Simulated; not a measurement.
Structures of KRb2InF6: which is lowest?

Plane-wave DFT with scalar-relativistic PAW potentials, cutoff 420 eV, Γ-centred meshes chosen by cell and gap, Gaussian smearing with energies taken to zero width. Every cell was relaxed (cell and atoms) in a run of its own, within the symmetry of its start. Functional: PBE.

Relaxed structures (starts from databases or built by putting these elements on another compound's sites):
A. I4/m, 10 atoms in the computed cell, a = 6.491 Å, c = 9.403 Å; sites (symmetry × multiplicity) K 4/m.. × 2, Rb -4.. × 4, In 4/m.. × 2, F 4.. × 4 + m.. × 8; start: database
B. Fm-3m, 10 atoms in the computed cell, a = 9.302 Å; sites (symmetry × multiplicity) K m-3m × 4, Rb -43m × 8, In m-3m × 4, F 4m.m × 24; start: database

Problem. Rank them by energy. Could pressure change the order?

Solution.
| structure | group | E − E(lowest) (meV/atom) | V (Å³/atom) | gap on mesh (eV) |
| --- | --- | --- | --- | --- |
| A | I4/m | 0.0 | 19.80 | 5.34 |
| B | Fm-3m | 12.8 | 20.12 | 5.33 |

A is lowest, 13 meV/atom under B. The lowest is also the densest of these, so pressure wouldn't bring one of the others in at first order. Other structures may lie lower than all of these, and vibrations aren't counted.

Run times: of two timed runs behind this (PBE cell relaxation; inputs of 10 atoms), the shorter needed 9.1 s of wall time and the longer 2.2 min, on one thread of Arm Neoverse V2. Launch command: `dft run input.yaml --threads 1 --pin off --max-ram 2560MiB --backend cpu --events-out ev --progress --plain --runs-dir out`. The hosts were shared, and the program was a development build.
